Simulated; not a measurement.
A relaxation computed with an electronic-structure code, from input to last step.

```yaml
crystal:
  lattice:
    - [3.9326982041, 0.0, 0.0]
    - [0.0, 3.9326982041, 0.0]
    - [0.0, 0.0, 5.6155353507]
  atoms:
    - { symbol: "Y", position: [0.5, 0.0, 0.7077703331] }
    - { symbol: "Y", position: [0.0, 0.5, 0.2922296669] }
    - { symbol: O, position: [0.0, 0.0, 0.5] }
    - { symbol: O, position: [0.5, 0.5, 0.5] }
    - { symbol: F, position: [0.5, 0.5, 0.0] }
    - { symbol: F, position: [0.0, 0.0, 0.0] }
basis:
  ecutwfc: 420
kpoints:
  mp_grid: { grid: [6, 6, 4] }
hamiltonian:
  xc: pbe
scf:
  occupations: { method: gaussian, width: 0.02 }
output:
  forces: true
  stress: true
  eigenvalues: true
relax:
  adjacent_minimum: "off"
  f_tol: 0.01
  max_steps: 30
  cell: { stress_tol: 0.1, fix: [volume] }
```

```bash
dft run input.yaml --threads 1 --pin off --max-ram 2560MiB --backend cpu --events-out ev --progress --plain --runs-dir out
```

Theory: DFT PBE, scalar-relativistic, plane waves, PAW.

The volume is held at 1.06 times that of the relaxed cell.

Of 4 frames 3 are shown, positions in Å and forces in eV/Å; the SCF threshold varies from step to step. Steps run on the plane waves of an earlier cell, with a Pulay correction in the pressure. The basis is chosen afresh for the last frame, the zero of the energies, and at times for earlier ones too; energy and pressure step there, also at an unchanged geometry. The mark taken_back stands on steps that the optimiser undid.

```xyz
6
Lattice="3.9327 0.0000 0.0000 0.0000 3.9327 0.0000 0.0000 0.0000 5.6155" Properties=species:S:1:pos:R:3:forces:R:3 pbc="T T T" step=1 free_energy_over_end_meV_per_atom=0.42 pressure_GPa=-6.59
Y     1.9663    0.0000    3.9745    0.0000    0.0000   -0.2338
Y     0.0000    1.9663    1.6410    0.0000    0.0000    0.2338
O     0.0000    0.0000    2.8078    0.0000    0.0000    0.0000
O     1.9663    1.9663    2.8078    0.0000    0.0000    0.0000
F     1.9663    1.9663    0.0000    0.0000    0.0000    0.0000
F     0.0000    0.0000    0.0000    0.0000    0.0000    0.0000
6
Lattice="3.9304 0.0000 0.0000 0.0000 3.9304 0.0000 0.0000 0.0000 5.6222" Properties=species:S:1:pos:R:3:forces:R:3 pbc="T T T" step=2 free_energy_over_end_meV_per_atom=0.42 pressure_GPa=-5.94 taken_back
Y     1.9652    0.0000    3.9583    0.0000    0.0000    0.2380
Y     0.0000    1.9652    1.6639    0.0000    0.0000   -0.2380
O     0.0000    0.0000    2.8111    0.0000    0.0000    0.0000
O     1.9652    1.9652    2.8111    0.0000    0.0000    0.0000
F     1.9652    1.9652    0.0000    0.0000    0.0000    0.0000
F     0.0000    0.0000    0.0000    0.0000    0.0000    0.0000
6
Lattice="3.9301 0.0000 0.0000 0.0000 3.9301 0.0000 0.0000 0.0000 5.6229" Properties=species:S:1:pos:R:3:forces:R:3 pbc="T T T" step=4 free_energy_over_end_meV_per_atom=0.00 pressure_GPa=-6.27
Y     1.9651    0.0000    3.9695    0.0000    0.0000   -0.0023
Y     0.0000    1.9651    1.6535    0.0000    0.0000    0.0023
O     0.0000    0.0000    2.8115    0.0000    0.0000    0.0000
O     1.9651    1.9651    2.8115    0.0000    0.0000    0.0000
F     1.9651    1.9651    0.0000    0.0000    0.0000    0.0000
F     0.0000    0.0000    0.0000    0.0000    0.0000    0.0000
```

The run took 5.3 s on 1 thread of AMD EPYC 9R45 96-Core Processor (Zen 5), on a shared host, peak memory 0.45 GiB.